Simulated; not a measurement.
TiAl3: the effect of functional

Crystal: TiAl3.

```
Ti Al
1.0
    -1.88528    1.88528    4.22281
     1.88528   -1.88528    4.22281
     1.88528    1.88528   -4.22281
Ti Al
1 3
Cartesian
  0.0000 0.0000 0.0000
  1.8853 0.0000 2.1114
  0.0000 1.8853 2.1114
  0.0000 0.0000 4.2228
```

The cell comes from a database or a generator and needn't be the stable form of this composition.

The cell isn't the ideal one: volume scaled by 0.96.

Alike in all runs:

* Program: an electronic-structure code
* Task: single point
* Potentials or basis: all-electron LAPW, scalar-relativistic
* Cutoff: 202 eV (chosen from the basis error)
* Basis error allowed: 0.002 eV/atom
* k mesh: 10 × 10 × 10
* Occupations: fermi-dirac, width 0.05 eV
* Spin: no spin polarisation

```csv
functional,pressure (GPa)
LDA,1.0
PBEsol,4.3
r2SCAN,?
```

Q: What does the run with functional r2SCAN give?

A: Pressure 5.3 GPa.

Wall time of the runs with 4 atoms in the input: PBEsol single point, 15 s; LDA single point, 16 s; r2SCAN single point, 17 s. They ran on 2 threads of Arm Neoverse V2. Each time covers all that its run computed. The hosts were shared, so the times are rough. The program was a development build.
